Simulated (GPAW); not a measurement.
# Ti2O (P-3m1) in GPAW: reference runs

Reference runs on Ti2O: the cell as given and a disturbed copy.

All numbers are computed with GPAW 26.7.0; they aren't measurements. Logs are shortened: lines on timing, memory, paths and dates and some standing lists are left out, and cuts for length are marked. The log counts tension as positive stress, the text compression.

### 1 The crystal as given

The structure is trigonal, space group P-3m1 (No. 164). Conventional cell: a = 2.919 Å, b = 2.919 Å, c = 4.713 Å, α = 90.00°, β = 90.00°, γ = 120.00°. Ti (site symmetry 3m) is surrounded by 3 O at 2.14 Å. Around O (site symmetry -3m) lie 6 Ti at 2.14 Å.

### 2 Single point, PBE

Input file run.py:

```python
from ase import Atoms
from ase.dft.bandgap import bandgap
from ase.io import write
from ase.units import GPa
from gpaw import GPAW, PW

atoms = Atoms(['Ti', 'Ti', 'O'],
              cell=[[2.9194, 0.0, 0.0],
                    [-1.4597, 2.5282745638, 0.0],
                    [0.0, 0.0, 4.713]],
              scaled_positions=[[0.3333333333, 0.6666666667, 0.72126],
                                [0.6666666667, 0.3333333333, 0.27874],
                                [0.0, 0.0, 0.0]],
              pbc=True)

calc = GPAW(mode=PW(800),
            xc='PBE',
            kpts={'size': (10, 10, 6), 'gamma': True},
            occupations={'name': 'fermi-dirac', 'width': 0.05},
            nbands=29,
            convergence={'density': 1e-05, 'energy': 1e-05},
            maxiter=150,
            txt='gpaw.txt')
atoms.calc = calc
energy = atoms.get_potential_energy()
forces = atoms.get_forces()
stress = atoms.get_stress()
calc.write('gs.gpw')
write('result.traj', atoms)
print(f'Energy: {energy:.6f} eV')
print('Forces (eV/A):')
print(forces.round(4))
print('Stress (GPa):', (stress / GPa).round(3))
print('Fermi level:', round(calc.get_fermi_level(), 4), 'eV')
print(f'Gap: {bandgap(calc)[0]:.4f} eV, direct: {bandgap(calc, direct=True)[0]:.4f} eV')
```

Potentials or basis: GPAW PAW data sets (gpaw-data 1.2.1), pw.

Started as:

```
> OMP_NUM_THREADS=1 python run.py
```

gpaw.txt:

```text
__  _  _
 | _ |_)|_||  |
 |__||  | ||/\| - 26.7.0

Input parameters:
  mode=PW(ecut=800.0),
  convergence={'density': 1e-05, 'energy': 1e-05},
  kpts=MonkhorstPack(size=(10, 10, 6), gamma=True),
  maxiter=150,
  nbands=29,
  occupations=Occupations(name='fermi-dirac', width=0.05),
  xc=XC(name='PBE')

Diagonalizing LCAO Hamiltonian
Converting LCAO to pw mode

        Ti

           Ti

       O

Atoms  # Å, Bohr magnetons
|   | symbol |         x |        y |        z |    initial magnetic moments |
|---|--------|-----------|----------|----------|-----------------------------|
| 0 |     Ti | -0.000000 | 1.685516 | 3.399298 | ( 0.0000,  0.0000,  0.0000) |
| 1 |     Ti |  1.459700 | 0.842758 | 1.313702 | ( 0.0000,  0.0000,  0.0000) |
| 2 |      O |  0.000000 | 0.000000 | 0.000000 | ( 0.0000,  0.0000,  0.0000) |

Unit cell  # Å
| periodic |         x |        y |        z |  lengths |     angles |
|----------|-----------|----------|----------|----------|------------|
|      yes |  2.919400 | 0.000000 | 0.000000 | 2.919400 |  90.000000 |
|      yes | -1.459700 | 2.528275 | 0.000000 | 2.919400 |  90.000000 |
|      yes |  0.000000 | 0.000000 | 4.713000 | 4.713000 | 120.000000 |

Number of symmetries: 12
Symmetry operations  # r_c * U_cc + t_c -> r_c
|    | kind |            matrix            |
|----|------|------------------------------|
|  0 |  σ   |  1, 1, 0,  0,-1, 0,  0, 0, 1 |
|  1 |  S6  |  1, 1, 0, -1, 0, 0,  0, 0,-1 |
|  2 |  E   |  1, 0, 0,  0, 1, 0,  0, 0, 1 |
|  3 |  C2  |  1, 0, 0, -1,-1, 0,  0, 0,-1 |
|  4 |  C2  |  0, 1, 0,  1, 0, 0,  0, 0,-1 |
|  5 |  C3  |  0, 1, 0, -1,-1, 0,  0, 0, 1 |
|  6 |  S6  |  0,-1, 0,  1, 1, 0,  0, 0,-1 |
|  7 |  σ   |  0,-1, 0, -1, 0, 0,  0, 0, 1 |
|  8 |  σ   | -1, 0, 0,  1, 1, 0,  0, 0, 1 |
|  9 |  i   | -1, 0, 0,  0,-1, 0,  0, 0,-1 |
| 10 |  C3  | -1,-1, 0,  1, 0, 0,  0, 0, 1 |
| 11 |  C2  | -1,-1, 0,  0, 1, 0,  0, 0,-1 |

BZ-sampling:
  Number of BZ points: 600
  Number of IBZ points: 72

  Monkhorst-Pack size: [10, 10, 6]
  Monkhorst-Pack shift: [0.05, 0.05, 0.08333333333333333]

K-points  # in reciprocal-cell coordinates
|     |                                coordinates |     weight |
|-----|--------------------------------------------|------------|
|   0 | (  0.00000000,   0.00000000,   0.00000000) | 0.00166667 |
|   1 | (  0.00000000,   0.00000000,   0.16666667) | 0.00333333 |
|   2 | (  0.00000000,   0.00000000,   0.33333333) | 0.00333333 |
|   3 | (  0.00000000,   0.00000000,   0.50000000) | 0.00166667 |
|   4 | (  0.10000000,   0.00000000,  -0.33333333) | 0.01000000 |
|   5 | (  0.10000000,   0.00000000,  -0.16666667) | 0.01000000 |
|   6 | (  0.10000000,   0.00000000,   0.00000000) | 0.01000000 |
|   7 | (  0.10000000,   0.00000000,   0.16666667) | 0.01000000 |
|   8 | (  0.10000000,   0.00000000,   0.33333333) | 0.01000000 |
|   9 | (  0.10000000,   0.00000000,   0.50000000) | 0.01000000 |
| ... |                                            |            |
|  71 | (  0.50000000,   0.50000000,   0.50000000) | 0.00500000 |

Plane wave coefficients: 1822
Cutoff: 800.0 eV

Spin-components: 1 (collinear spins)
Bands:           29
Projectors:      17
Spin-degeneracy: 2
Datatype:        complex128

Density:
  Valence electrons: 30.0
  Components: 1
  Grid points: [20 20 32]
  Charge: 0.0  # |e|

Potential:
  Grid points: [20 20 32]

species:
  Ti:
    name:    Titanium
    Z:       22.0
    valence: 12
    core:    10
    charge:  0.0  # [|e|]
    compensation charges:
      type: gauss
      rc: 0.38  # [Å]
      lmax: 2
    cutoffs:
      filter: 2.23  # [Å]
      core: 1.02  # [Å]
    projectors
    | kind |    occ | energy [eV] | rcut [Å] |
    |------|--------|-------------|----------|
    |   3s |  2.000 |     -62.623 |    1.270 |
    |   4s |  2.000 |      -4.466 |    1.270 |
    |   3p |  6.000 |     -38.862 |    1.058 |
    |   4p |  0.000 |      -1.466 |    1.058 |
    |   3d |  2.000 |      -4.258 |    1.058 |
    |    d |        |      22.953 |    1.058 |

    Using partial waves for Ti as LCAO basis

  O:
    name:    Oxygen
    Z:       8.0
    valence: 6
    core:    2
    charge:  0.0  # [|e|]
    compensation charges:
      type: gauss
      rc: 0.21  # [Å]
      lmax: 2
    cutoffs:
      filter: 1.17  # [Å]
      core: 0.83  # [Å]
    projectors
    | kind |    occ | energy [eV] | rcut [Å] |
    |------|--------|-------------|----------|
    |   2s |  2.000 |     -23.961 |    0.688 |
    |   2p |  4.000 |      -9.029 |    0.598 |
    |    s |        |       3.251 |    0.688 |
    |    p |        |      18.182 |    0.598 |
    |    d |        |       0.000 |    0.619 |

    Using partial waves for O as LCAO basis

Reference energy: -48488.880864  # eV

eigensolver:
  PPCG
  Converge bands: occupied
  niter=2

density mixing:
  MSR1-Mixer
  Pratt-step length: 0.05
  Maximum mixing coefficient: 0.75
  Old densities: 10
  SVD Regularization: 0.005
  Good broyden scale: 1.0
  Trust region scale: 1.0
  Backstep threshold: 4.0
  History deletion threshold: 6.0
  Fourier metric: weight=20.0, sigma=0.015

occupation numbers:
  Fermi-Dirac:
    width: 0.0500  # eV

poisson solver:
  ecut: 6400.0  # eV

xc functional:
  name: PBE with 2 nearest neighbor stencil

convergence criteria:
- Maximum integral of absolute [dens]ity change: 1e-05 electrons / valence electron
- Maximum [total energy] change in last 3 cyles: 1e-05 eV / valence electron
- Maximum integral of absolute [eigenst]ate change: 4e-08 eV^2 / valence electron
maximum number of iterations: 150

SCF iterations
|iter     | |      energy | eigst |  dens |
|---------|-|-------------|-------|-------|
|iter:   1| |  -25.229732 | +0.19 |       |
|iter:   2| |  -24.860767 | -2.26 | -1.05 |
|iter:   3| |  -23.851746 | -1.19 | -1.11 |
|iter:   4| |  -23.856842 | -3.07 | -1.72 |
|iter:   5| |  -23.863107 | -3.01 | -2.00 |
|iter:   6| |  -23.861876 | -3.73 | -2.49 |
|iter:   7| |  -23.861954 | -4.88 | -3.06 |
|iter:   8| |  -23.861962c| -6.14 | -3.71 |
|iter:   9| |  -23.861963c| -7.32 | -4.20 |
|iter:  10| |  -23.861963c| -8.32c| -5.30c|

Converged in 10 steps
Energy contributions relative to reference atoms: (reference = -48488.880864)

Energy contributions:
  Kinetic:          33.508866
  Coulomb:         -32.624006
  Zero:              0.264335
  External:          0.000000
  Xc:              -25.007586
  Entropy:          -0.007146
  Spinorbit:         0.000000
  ----------------------------
  Free energy:     -23.865536
  Extrapolated:    -23.861963

dipole moment: (-4.093031, -7.089337, -13.215356)  # |e|*Ang

Fermi level: 10.928
Eigenvalues  # (at kpt = [0.000, 0.000, 0.000])
| band index |      eig [eV] | occ [0-2] |
|------------|---------------|-----------|
|          0 |       -46.198 |     2.000 |
|        ... |               |           |
|          6 |       -22.046 |     2.000 |
|          7 |       -22.046 |     2.000 |
|          8 |       -10.126 |     2.000 |
|          9 |         3.320 |     2.000 |
|         10 |         5.161 |     2.000 |
|         11 |         5.161 |     2.000 |
|         12 |         7.210 |     2.000 |
|         13 |        10.490 |     2.000 |
|         14 |        11.312 |     0.001 |
|         15 |        11.388 |     0.000 |
|         16 |        11.388 |     0.000 |
|         17 |        11.873 |     0.000 |
|         18 |        11.873 |     0.000 |
|         19 |        12.309 |     0.000 |
|         20 |        12.309 |     0.000 |
|         21 |        15.104 |     0.000 |
|        ... |               |           |
|         28 |        28.255 |     0.000 |

No gap
No difference between direct/indirect transitions

Forces  # eV/Ang
|        x |        y |        z |
|----------|----------|----------|
|  0.00000 | -0.00000 |  1.05835 |  # Ti   0
| -0.00000 | -0.00000 | -1.05835 |  # Ti   1
|  0.00000 |  0.00000 |  0.00000 |  # O    2

Stress tensor  # eV/Ang^3
|         x |         y |         z |
|-----------|-----------|-----------|
| -0.065478 |  0.000000 |  0.000000 |
|  0.000000 | -0.065478 | -0.000000 |
|  0.000000 | -0.000000 | -0.103497 |

# Writing to gs.gpw (mode='')
```

stdout:

```text
Energy: -23.861963 eV
Forces (eV/A):
[[ 0.     -0.      1.0584]
 [-0.     -0.     -1.0584]
 [ 0.      0.      0.    ]]
Stress (GPa): [-10.491 -10.491 -16.582  -0.      0.      0.   ]
Fermi level: 10.928 eV
Gap: 0.0000 eV, direct: 0.0000 eV
```

Run time: 42 s. Hardware: 1 thread of Intel Xeon Platinum 8488C (Sapphire Rapids), shared host; peak memory 0.23 GiB.

What came out:

```yaml
Free_energy: -23.8655 eV
Pressure: 12.5 GPa
Largest_force: 1.058 eV/Å
Band_gap_on_the_k_mesh: none (metal or under the smearing width)
```

Forces on the atoms (eV/Å):
```
Ti   0.000  0.000  1.058
Ti   0.000  0.000 -1.058
O    0.000  0.000  0.000
```

Caveat: semilocal functionals often make such compounds metallic where correlation or magnetic order opens a gap, which also shifts bond lengths; forces of over 1 eV/Å show positions far from the minimum, so gaps and moduli don't describe the material at rest.

### 3 Single point, PBE (atoms moved at random, drawn with an rms of 0.05 Å)

run.py, as its differences from that of step 2:

```diff
@@ -1,4 +1,3 @@
-from ase import Atoms
 from ase.dft.bandgap import bandgap
-from ase.io import write
+from ase.io import read, write
 from ase.units import GPa
@@ -6,10 +5,3 @@
 
-atoms = Atoms(['Ti', 'Ti', 'O'],
-              cell=[[2.9194, 0.0, 0.0],
-                    [-1.4597, 2.5282745638, 0.0],
-                    [0.0, 0.0, 4.713]],
-              scaled_positions=[[0.3333333333, 0.6666666667, 0.72126],
-                                [0.6666666667, 0.3333333333, 0.27874],
-                                [0.0, 0.0, 0.0]],
-              pbc=True)
+atoms = read('POSCAR')
```

Input file POSCAR:

```
Ti2O
1.0
    2.9194000000      0.0000000000      0.0000000000
   -1.4597000000      2.5282745638      0.0000000000
    0.0000000000      0.0000000000      4.7130000000
Ti O
2 1
Direct
    0.3420910000      0.6617090000      0.7291450000
    0.6720700000      0.3432450000      0.2837040000
    0.0126580000      0.0112720000      0.0012250000
```

Potentials or basis: GPAW PAW data sets (gpaw-data 1.2.1), pw.

Started as:

```
> OMP_NUM_THREADS=1 python run.py
```

gpaw.txt:

```text
__  _  _
 | _ |_)|_||  |
 |__||  | ||/\| - 26.7.0

Input parameters:
  mode=PW(ecut=800.0),
  convergence={'density': 1e-05, 'energy': 1e-05},
  kpts=MonkhorstPack(size=(10, 10, 6), gamma=True),
  maxiter=150,
  nbands=29,
  occupations=Occupations(name='fermi-dirac', width=0.05),
  xc=XC(name='PBE')

Diagonalizing LCAO Hamiltonian
Converting LCAO to pw mode

        Ti

           Ti

       O

Atoms  # Å, Bohr magnetons
|   | symbol |        x |        y |        z |    initial magnetic moments |
|---|--------|----------|----------|----------|-----------------------------|
| 0 |     Ti | 0.032804 | 1.672982 | 3.436460 | ( 0.0000,  0.0000,  0.0000) |
| 1 |     Ti | 1.461006 | 0.867818 | 1.337097 | ( 0.0000,  0.0000,  0.0000) |
| 2 |      O | 0.020500 | 0.028499 | 0.005773 | ( 0.0000,  0.0000,  0.0000) |

Unit cell  # Å
| periodic |         x |        y |        z |  lengths |     angles |
|----------|-----------|----------|----------|----------|------------|
|      yes |  2.919400 | 0.000000 | 0.000000 | 2.919400 |  90.000000 |
|      yes | -1.459700 | 2.528275 | 0.000000 | 2.919400 |  90.000000 |
|      yes |  0.000000 | 0.000000 | 4.713000 | 4.713000 | 120.000000 |

Number of symmetries: 1
Symmetry operations  # r_c * U_cc + t_c -> r_c
|   | kind |            matrix            |
|---|------|------------------------------|
| 0 |  E   |  1, 0, 0,  0, 1, 0,  0, 0, 1 |

BZ-sampling:
  Number of BZ points: 600
  Number of IBZ points: 304

  Monkhorst-Pack size: [10, 10, 6]
  Monkhorst-Pack shift: [0.05, 0.05, 0.08333333333333333]

K-points  # in reciprocal-cell coordinates
|     |                                coordinates |     weight |
|-----|--------------------------------------------|------------|
|   0 | (  0.00000000,   0.00000000,   0.00000000) | 0.00166667 |
|   1 | (  0.00000000,   0.00000000,   0.16666667) | 0.00333333 |
|   2 | (  0.00000000,   0.00000000,   0.33333333) | 0.00333333 |
|   3 | (  0.00000000,   0.00000000,   0.50000000) | 0.00166667 |
|   4 | (  0.00000000,   0.10000000,  -0.33333333) | 0.00333333 |
|   5 | (  0.00000000,   0.10000000,  -0.16666667) | 0.00333333 |
|   6 | (  0.00000000,   0.10000000,   0.00000000) | 0.00333333 |
|   7 | (  0.00000000,   0.10000000,   0.16666667) | 0.00333333 |
|   8 | (  0.00000000,   0.10000000,   0.33333333) | 0.00333333 |
|   9 | (  0.00000000,   0.10000000,   0.50000000) | 0.00333333 |
| ... |                                            |            |
| 303 | (  0.50000000,   0.50000000,   0.50000000) | 0.00166667 |

Plane wave coefficients: 1822
Cutoff: 800.0 eV

Spin-components: 1 (collinear spins)
Bands:           29
Projectors:      17
Spin-degeneracy: 2
Datatype:        complex128

Density:
  Valence electrons: 30.0
  Components: 1
  Grid points: [20 20 32]
  Charge: 0.0  # |e|

Potential:
  Grid points: [20 20 32]

species:
  Ti:
    name:    Titanium
    Z:       22.0
    valence: 12
    core:    10
    charge:  0.0  # [|e|]
    compensation charges:
      type: gauss
      rc: 0.38  # [Å]
      lmax: 2
    cutoffs:
      filter: 2.23  # [Å]
      core: 1.02  # [Å]
    projectors
    | kind |    occ | energy [eV] | rcut [Å] |
    |------|--------|-------------|----------|
    |   3s |  2.000 |     -62.623 |    1.270 |
    |   4s |  2.000 |      -4.466 |    1.270 |
    |   3p |  6.000 |     -38.862 |    1.058 |
    |   4p |  0.000 |      -1.466 |    1.058 |
    |   3d |  2.000 |      -4.258 |    1.058 |
    |    d |        |      22.953 |    1.058 |

    Using partial waves for Ti as LCAO basis

  O:
    name:    Oxygen
    Z:       8.0
    valence: 6
    core:    2
    charge:  0.0  # [|e|]
    compensation charges:
      type: gauss
      rc: 0.21  # [Å]
      lmax: 2
    cutoffs:
      filter: 1.17  # [Å]
      core: 0.83  # [Å]
    projectors
    | kind |    occ | energy [eV] | rcut [Å] |
    |------|--------|-------------|----------|
    |   2s |  2.000 |     -23.961 |    0.688 |
    |   2p |  4.000 |      -9.029 |    0.598 |
    |    s |        |       3.251 |    0.688 |
    |    p |        |      18.182 |    0.598 |
    |    d |        |       0.000 |    0.619 |

    Using partial waves for O as LCAO basis

Reference energy: -48488.880864  # eV

eigensolver:
  PPCG
  Converge bands: occupied
  niter=2

density mixing:
  MSR1-Mixer
  Pratt-step length: 0.05
  Maximum mixing coefficient: 0.75
  Old densities: 10
  SVD Regularization: 0.005
  Good broyden scale: 1.0
  Trust region scale: 1.0
  Backstep threshold: 4.0
  History deletion threshold: 6.0
  Fourier metric: weight=20.0, sigma=0.015

occupation numbers:
  Fermi-Dirac:
    width: 0.0500  # eV

poisson solver:
  ecut: 6400.0  # eV

xc functional:
[... 9 lines left out ...]
|iter     | |      energy | eigst |  dens |
|---------|-|-------------|-------|-------|
|iter:   1| |  -25.230884 | +0.19 |       |
|iter:   2| |  -24.860113 | -2.33 | -1.06 |
|iter:   3| |  -23.858511 | -1.19 | -1.11 |
|iter:   4| |  -23.923661 | -2.74 | -1.71 |
|iter:   5| |  -23.869622 | -3.00 | -1.66 |
|iter:   6| |  -23.865363 | -3.29 | -1.92 |
|iter:   7| |  -23.865180 | -4.02 | -2.60 |
|iter:   8| |  -23.865236c| -5.07 | -3.07 |
|iter:   9| |  -23.865245c| -6.11 | -3.61 |
|iter:  10| |  -23.865245c| -7.51c| -4.17 |
|iter:  11| |  -23.865246c| -7.46c| -4.76 |
|iter:  12| |  -23.865246c| -8.28c| -5.61c|

Converged in 12 steps
Energy contributions relative to reference atoms: (reference = -48488.880864)

Energy contributions:
  Kinetic:          33.626846
  Coulomb:         -32.710885
  Zero:              0.262540
  External:          0.000000
  Xc:              -25.040036
  Entropy:          -0.007423
  Spinorbit:         0.000000
  ----------------------------
  Free energy:     -23.868957
  Extrapolated:    -23.865246

dipole moment: (-3.658956, -6.633781, -12.933667)  # |e|*Ang

Fermi level: 10.926
Eigenvalues  # (at kpt = [0.000, 0.000, 0.000])
| band index |      eig [eV] | occ [0-2] |
|------------|---------------|-----------|
|          0 |       -46.194 |     2.000 |
|        ... |               |           |
|          6 |       -22.056 |     2.000 |
|          7 |       -22.037 |     2.000 |
|          8 |       -10.160 |     2.000 |
|          9 |         3.283 |     2.000 |
|         10 |         5.067 |     2.000 |
|         11 |         5.123 |     2.000 |
[... 8 lines left out ...]
|         20 |        12.350 |     0.000 |
|         21 |        15.075 |     0.000 |
|        ... |               |           |
|         28 |        28.339 |     0.000 |

No gap
No difference between direct/indirect transitions

Forces  # eV/Ang
|        x |        y |        z |
|----------|----------|----------|
| -0.08068 |  0.21859 |  0.71781 |  # Ti   0
|  0.11096 | -0.00485 | -1.06012 |  # Ti   1
| -0.03030 | -0.21372 |  0.34221 |  # O    2

Stress tensor  # eV/Ang^3
|         x |         y |         z |
|-----------|-----------|-----------|
| -0.068812 |  0.001850 | -0.000702 |
|  0.001850 | -0.066484 |  0.002174 |
| -0.000702 |  0.002174 | -0.101794 |

# Writing to gs.gpw (mode='')
```

stdout:

```text
Energy: -23.865246 eV
Forces (eV/A):
[[-0.0807  0.2186  0.7178]
 [ 0.111  -0.0048 -1.0601]
 [-0.0303 -0.2137  0.3422]]
Stress (GPa): [-11.025 -10.652 -16.309   0.348  -0.112   0.296]
Fermi level: 10.9256 eV
Gap: 0.0000 eV, direct: 0.0000 eV
```

Wall time 4.4 min (1 thread of Arm Neoverse V1, shared host); peak memory 0.52 GiB.

What came out:

```
Free energy            : -23.8690 eV
Pressure               : 12.7 GPa
Largest force          : 1.066 eV/Å
Band gap on the k mesh : none (metal or under the smearing width)
```

Forces on the atoms (eV/Å):
```
Ti  -0.081  0.219  0.718
Ti   0.111 -0.005 -1.060
O   -0.030 -0.214  0.342
```

Levels at points of the mesh, in eV from the Fermi level:
```
           k point  band 11  band 12  band 13  band 14  band 15  band 16  band 17  band 18  band 19  band 20
(0.00, 0.00, 0.00)    -5.86    -5.80    -3.71    -0.41     0.32     0.48     0.54     0.93     1.03     1.31
(0.00, 0.00, 0.50)    -5.95    -5.88    -1.99    -1.60     0.11     0.13     1.40     1.94     2.05     2.27
(0.00, 0.50, 0.00)    -6.95    -6.32    -2.82    -1.41    -0.47     1.24     1.69     3.00     3.12     3.15
(0.00, 0.50, 0.50)    -6.97    -6.22    -1.64    -1.43    -0.65    -0.35     0.85     2.95     3.11     3.21
(0.50, 0.00, 0.00)    -6.96    -6.34    -2.80    -1.39    -0.47     1.22     1.74     2.95     3.12     3.16
(0.50, 0.00, 0.50)    -6.98    -6.24    -1.62    -1.40    -0.60    -0.41     0.87     2.95     3.09     3.25
(0.50, 0.50, 0.00)    -6.96    -6.38    -2.78    -1.34    -0.49     1.25     1.76     2.93     3.06     3.15
(0.50, 0.50, 0.50)    -6.99    -6.28    -1.58    -1.35    -0.54    -0.50     0.88     2.97     3.07     3.26
```

Caveat: semilocal functionals often make such compounds metallic where correlation or magnetic order opens a gap, which also shifts bond lengths.
